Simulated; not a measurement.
## In: competing structures

Level of theory: DFT r2SCAN, scalar-relativistic, plane waves, PAW. All cells share a 500 eV cutoff and Γ-centred k meshes spaced at most 0.3 Å⁻¹ (0.19 for metals, 2π included).

Temperature and zero-point effects are left out. The comparison covers the computed candidates alone. The k mesh leaves about 4 meV/atom of noise in metals. No run is spin-polarised.

```csv
#,started from,space group,atoms,V (Å³/atom),ΔE (meV/atom),gap on mesh (eV)
1,alpha-gallium type,Cmce (No. 64),4,28.9,0,0.00
2,alpha-mercury type,R-3m (No. 166),1,27.2,16,0.00
3,database cell,I4/mmm (No. 139),1,26.2,19,0.00
4,fcc type,Fm-3m (No. 225),1,26.3,19,0.00
5,"black phosphorus type, changed",I4/mmm (No. 139),2,27.3,20,0.00
6,database cell,P6_3/mmc (No. 194),4,26.3,23,0.00
7,database cell,R-3m (No. 166),3,26.3,28,0.00
8,simple hexagonal type,P6/mmm (No. 191),1,27.1,34,0.00
9,database cell,P6_3/mmc (No. 194),2,26.5,35,0.00
10,"trigonal selenium type, changed",R-3m (No. 166),1,27.8,38,0.00
11,database cell,Im-3m (No. 229),1,26.6,44,0.00
12,omega type,P6/mmm (No. 191),3,26.7,48,0.00
13,beta-tin type,I4_1/amd (No. 141),2,27.5,53,0.00
14,simple cubic type,Pm-3m (No. 221),1,28.1,67,0.00
15,beta-tungsten (A15) type,Pm-3n (No. 223),8,27.1,70,0.00
16,alpha-boron type,R-3m (No. 166),12,32.8,82,0.00
17,diamond type,Fd-3m (No. 227),2,36.2,309,0.00
```

The lowest structure: Space group Cmce (No. 64), orthorhombic, a = 5.148 Å, b = 8.719 Å, c = 5.150 Å. In is coordinated by 1 In at 2.86 Å and 6 In at 3.05–3.17 Å.

```cif
data_structure
_symmetry_space_group_name_H-M 'Cmce'
_symmetry_Int_Tables_number 64
_cell_length_a 5.1476
_cell_length_b 8.7187
_cell_length_c 5.1497
_cell_angle_alpha 90.000
_cell_angle_beta 90.000
_cell_angle_gamma 90.000
_cell_volume 231.12
loop_
_atom_site_label
_atom_site_type_symbol
_atom_site_symmetry_multiplicity
_atom_site_Wyckoff_symbol
_atom_site_fract_x
_atom_site_fract_y
_atom_site_fract_z
_atom_site_occupancy
In1 In 8 f 0.50000 0.34351 0.08410 1
```

The second: Space group R-3m (No. 166), trigonal, a = 3.808 Å, c = 6.496 Å. Around In lie 6 In at 3.09 Å and 6 In at 3.81 Å.

Task: Which structure would take over first under pressure, if all were incompressible?

Result: Number 3, I4/mmm (No. 139), has the least ΔE/ΔV: 19 meV/atom over 28.89 − 26.20 Å³/atom, about 1.1 GPa. This crude estimate ignores compression.

Time and hardware: 24 of the runs behind this (r2SCAN cell relaxation) needed 11 s to 8.7 min of wall time each (median 78 s), on 1 to 8 threads of various Arm Neoverse and Intel Xeon processors (where recorded). Some hosts were shared, and the program was a development build.
